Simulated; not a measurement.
## ZrS3, before and after

The cell of ZrS3 is invented: random cell by space group and Wyckoff sites (P-6m2, No. 187). The dimensions are guesses.

start:

Space group P-6m2 (No. 187). a = 3.939 Å, b = 3.939 Å, c = 6.843 Å, α = 90.00°, β = 90.00°, γ = 120.00°
```json
{"atom": "Zr", "site": "1b", "symmetry": "-6m2", "x": "0.0000", "y": "0.0000", "z": "0.5000"}
{"atom": "S", "site": "3j", "symmetry": "mm2", "x": "0.8407", "y": "0.1593", "z": "0.0000"}
```

These are results of DFT PBE, scalar-relativistic, plane waves, PAW, not measurements. Cutoff 420 eV, Gaussian smearing, Γ-centred meshes. Cell and atoms relax first on a coarse mesh and then on a finer one. In between, the cell is made exact in the group found at 0.06 Å. In metals the finer mesh still leaves noise of several meV/atom or more. The steps can't lower the symmetry of their start. No spin polarisation in the relaxation; trial moments died out in a coarse test.

end:

Space group P-6m2 (No. 187). a = 5.936 Å, b = 5.936 Å, c = 3.541 Å, α = 90.00°, β = 90.00°, γ = 120.00°
```tsv
atom	site	symmetry	x	y	z
Zr	1b	-6m2	0.0000	0.0000	0.5000
S	3j	mm2	0.8221	0.1779	0.0000
```

The symmetry stays P-6m2 (No. 187). The volume per atom grows by 17.5 %, from 23.0 to 27.0 Å³. The shortest distance goes from 1.88 Å (S–S) to 2.55 Å (Zr–S). The ratio c/a of the conventional cell changes by a factor of 0.34. The energy falls by about 3.2 eV/atom (the start's value is from the coarse mesh).

```json
{
 "Volume per atom": "27.02 Å³",
 "Density": "2.88 g/cm³",
 "Energy over the elements": "−0.69 eV/atom",
 "Gap on the 12×12×14 mesh of the 4-atom cell": "0 eV (a metal)"
}
```

Formation energies are uncorrected and refer to the elements' standard structures at the same level.

The last run used Gaussian smearing of 0.10 eV. The reference form of S is held partly by dispersion forces, which this level lacks. Symmetry constrained the relaxation, so the result can be a saddle point. In all, the 4 runs took 8.1 min on 1 thread of Intel(R) Xeon(R) Processor @ 2.50GHz (Skylake/Cascade Lake), with other jobs on the host. Another cell of ZrS3 relaxed alike, in P2_1/m (a Materials Project cell), lies 0.55 eV/atom lower, so this cell isn't the stable form at this level.
